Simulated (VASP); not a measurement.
The system is LaSb.

```
La Sb
1.0
     0.00000    3.24500    3.24500
     3.24500    0.00000    3.24500
     3.24500    3.24500    0.00000
La Sb
1 1
Direct
  0.00000 0.00000 0.00000
  0.50000 0.50000 0.50000
```

| Quantity | Value |
| --- | --- |
| Program | VASP 6.6.1 |
| Task | relaxation of cell and atoms |
| Functional | LDA |
| Potentials or basis | VASP PAW LDA potentials, release 64 (La, Sb) |
| Cutoff | 600 eV |
| k mesh | 6 × 6 × 6 |
| Occupations | fermi-dirac, width 0.05 eV |
| Spin | no spin polarisation |

At the start: pressure -2.2 GPa; volume 34.17 Å³/atom.

Q: How do energy, volume and symmetry change on relaxing?

A: Over 3 steps the energy falls by 9.4 meV/atom and the volume is 32.85 Å³/atom (-3.9 %); space group Fm-3m (No. 225, to 0.05 Å).

Step by step:
| step | energy change (eV) | largest force (eV/Å) | pressure (GPa) | volume (Å³) |
| --- | --- | --- | --- | --- |
| 1 | 0.0000 | 0.0000 | -2.20 | 68.34 |
| 2 | -0.0082 | 0.0000 | 1.85 | 63.80 |
| 3 | -0.0188 | 0.0000 | -0.01 | 65.69 |

Final structure:
```cif
data_structure
_symmetry_space_group_name_H-M 'P 1'
_symmetry_Int_Tables_number 1
_cell_length_a 4.5291
_cell_length_b 4.5291
_cell_length_c 4.5291
_cell_angle_alpha 60.000
_cell_angle_beta 60.000
_cell_angle_gamma 60.000
_cell_volume 65.69
loop_
_atom_site_label
_atom_site_type_symbol
_atom_site_fract_x
_atom_site_fract_y
_atom_site_fract_z
_atom_site_occupancy
La1 La 0.00000 0.00000 0.00000 1
Sb1 Sb 0.50000 0.50000 0.50000 1
```

Cost: the LDA cell relaxation behind this (2 atoms in its input) took 43 s (wall time) on one MPI rank of Intel Xeon Platinum 8488C (Sapphire Rapids). Command: `mpirun -np 1 vasp_std > vasp.out`. The host was shared with other jobs, which can slow a run.
